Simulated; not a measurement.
MoS2 with Se replacing S — gradients around a point defect

Defect: Se replacing S, neutral cell, 36 atoms; a supercell of MoS2 (space group P6_3/mmc) built from an entry of the Crystallography Open Database (COD), with all atoms left at the host's positions.

```
CELL_PARAMETERS angstrom
9.50700 0.00000 0.00000
-3.16900 5.48887 0.00000
0.00000 0.00000 12.32400
ATOMIC_POSITIONS crystal
Mo 0.11111 0.33333 0.25000
Mo 0.11111 0.83333 0.25000
Mo 0.44444 0.33333 0.25000
Mo 0.44444 0.83333 0.25000
Mo 0.77778 0.33333 0.25000
Mo 0.77778 0.83333 0.25000
Mo 0.22222 0.16667 0.75000
Mo 0.22222 0.66667 0.75000
Mo 0.55556 0.16667 0.75000
Mo 0.55556 0.66667 0.75000
Mo 0.88889 0.16667 0.75000
Mo 0.88889 0.66667 0.75000
Se 0.11111 0.33333 0.62300
S 0.11111 0.83333 0.62300
S 0.44444 0.33333 0.62300
S 0.44444 0.83333 0.62300
S 0.77778 0.33333 0.62300
S 0.77778 0.83333 0.62300
S 0.22222 0.16667 0.12300
S 0.22222 0.66667 0.12300
S 0.55556 0.16667 0.12300
S 0.55556 0.66667 0.12300
S 0.88889 0.16667 0.12300
S 0.88889 0.66667 0.12300
S 0.11111 0.33333 0.87700
S 0.11111 0.83333 0.87700
S 0.44444 0.33333 0.87700
S 0.44444 0.83333 0.87700
S 0.77778 0.33333 0.87700
S 0.77778 0.83333 0.87700
S 0.22222 0.16667 0.37700
S 0.22222 0.66667 0.37700
S 0.55556 0.16667 0.37700
S 0.55556 0.66667 0.37700
S 0.88889 0.16667 0.37700
S 0.88889 0.66667 0.37700
```

Sites (sets of like atoms) are named by element and the number of their first atom in this list.

The defect sits at fractional position (0.1111, 0.3333, 0.6230).

Computed with an electronic-structure code: DFT, PBE, plane waves and PAW, scalar-relativistic, 420 eV cutoff, Γ-centred 3×4×2 k-points, Fermi–Dirac smearing 0.01 eV.

V_zz is the principal component of the electric field gradient with the largest magnitude, η = (V_xx − V_yy)/V_zz and C_Q = eQV_zz/h.

Moments used: Q(95Mo) = -22.00 mb; Q(33S) = -69.40 mb. A dash for C_Q marks nuclei without such a moment.

The last gradient column comes from a run on the pure host: its own cell of 6 atoms at the same lattice, PBE, 12×12×3 k-points, atoms as given. Small differences can come from the two k-meshes.

Task: List the sites by distance from the defect with their parameters.

Result: The run is not spin-polarised.

```tsv
site	atoms alike	distance (Å)	to the next image (Å)	V_zz (10²¹ V/m²)	η	C_Q (MHz)	V_zz (η) in the pure host
Se	1	0.00	6.34	-13.09	0.00	–	S -5.24 (0.00)
Mo11	1	2.41	6.78	-8.01	0.04	4.26	-7.53 (0.00)
Mo8	1	2.41	5.09	-8.03	0.04	4.27	-7.53 (0.00)
Mo7	1	2.41	5.09	-8.02	0.04	4.27	-7.53 (0.00)
S25	1	3.13	7.07	-5.06	0.00	8.49	-5.24 (0.00)
S15	1	3.17	5.49	-5.32	0.06	8.92	-5.24 (0.00)
Mo2	1	5.58	5.58	-7.53	0.00	4.00	-7.53 (0.00)
S21	1	7.84	7.84	-5.26	0.00	8.82	-5.24 (0.00)
```

The nearest sites are listed, then the nearest (where missing) and the farthest of each element: 8 of 26 sites, with |V_zz| up to 7.55 on the others.

Against the pure host, among the host's own atoms, the gradient tensor moves most on Mo8 at 2.41 Å, by 1.69 along its most changed direction (V_zz from -7.53 to -8.03); on S21, the farthest listed (7.84 Å), it moves by 0.02.

The impurity has 3 Mo at 2.41 Å.

The defect repeats with the cell of 36 atoms, so it feels its images. Mo2 and S21 lie about as near to a second image as to the first, so V_zz and η there (zeros too) aren't those beside a lone defect. The shape of the repeated cell lowers the symmetry of the defect's site from 3m to 1, so η and the spread among like neighbours partly reflect the cell. Without spin–orbit coupling (the program notes it for Mo) the gradients can shift by some per cent, and by up to a factor of two as the program warns. The neighbours have not yet relaxed around the defect (largest force 2.9 eV/Å), and relaxing can change the values around it severalfold.

Timing: of two timed runs behind this (inputs of 6 to 36 atoms), the shorter took 55 s of wall time and the longer 79 s, on 1 to 4 threads of Arm Neoverse N1 or Arm Neoverse V2. Launch command of the longer: `dft run input.yaml --threads 4 --pin off --max-ram 8192MiB --backend cpu --events-out ev --progress --plain --runs-dir out`. The machines were shared with other jobs. The program was a development build.
